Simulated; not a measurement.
**Clamped-ion strain scan in CoGe**

These are results of an electronic-structure code, DFT PBEsol, scalar-relativistic, plane waves, PAW, not measurements. The runs took a 420 eV cutoff, a Γ-centred 10×10×10 mesh and Gaussian smearing (0.15 eV). No spin polarisation. A magnetic state may lie lower. Energies are free energies at this smearing, counted from the undisturbed cell; pressure is positive in compression.

Zero of the scan (relaxed at this level; it needn't be the usual structure):

```
CELL_PARAMETERS angstrom
4.56754 0.00000 0.00000
0.00000 4.56754 0.00000
0.00000 0.00000 4.56754
ATOMIC_POSITIONS crystal
Co 0.13832 0.13832 0.13832
Co 0.36168 0.86168 0.63832
Co 0.63832 0.36168 0.86168
Co 0.86168 0.63832 0.36168
Ge 0.84006 0.84006 0.84006
Ge 0.65994 0.15994 0.34006
Ge 0.34006 0.65994 0.15994
Ge 0.15994 0.34006 0.65994
```

The cell is strained by ε times the Voigt pattern (0, 0, 0, 1, 0, 0) (xx, yy, zz, yz, xz, xy; engineering shear) with fractional coordinates fixed. The cell is metallic on the mesh throughout.

```csv
ε,ΔE (meV/atom)
-0.0200,1.6
-0.0100,0.4
0.0000,0.0
0.0050,0.1
0.0125,0.6
0.0150,0.9
0.0175,1.2
```

Task: Predict the stress summed along the pattern (GPa, tension positive) at each point.

Result:
| ε | stress summed along the pattern (GPa, tension positive) |
| --- | --- |
| -0.0200 | -2.12 |
| -0.0100 | -1.06 |
| 0.0000 | 0.00 |
| 0.0050 | 0.53 |
| 0.0125 | 1.32 |
| 0.0150 | 1.59 |
| 0.0175 | 1.85 |

Time and hardware: 7 of the runs behind this (PBEsol single point; inputs of 8 atoms) took 29 to 65 s of wall time each (median 46 s), on 2 threads of Arm Neoverse V1 or Intel Xeon 6975P-C (Granite Rapids). Launch command: `dft run input.yaml --threads 2 --pin off --max-ram 5120MiB --backend cpu --events-out ev --progress --plain --runs-dir out`. The hosts were shared, so the times are rough. The program was a development build.
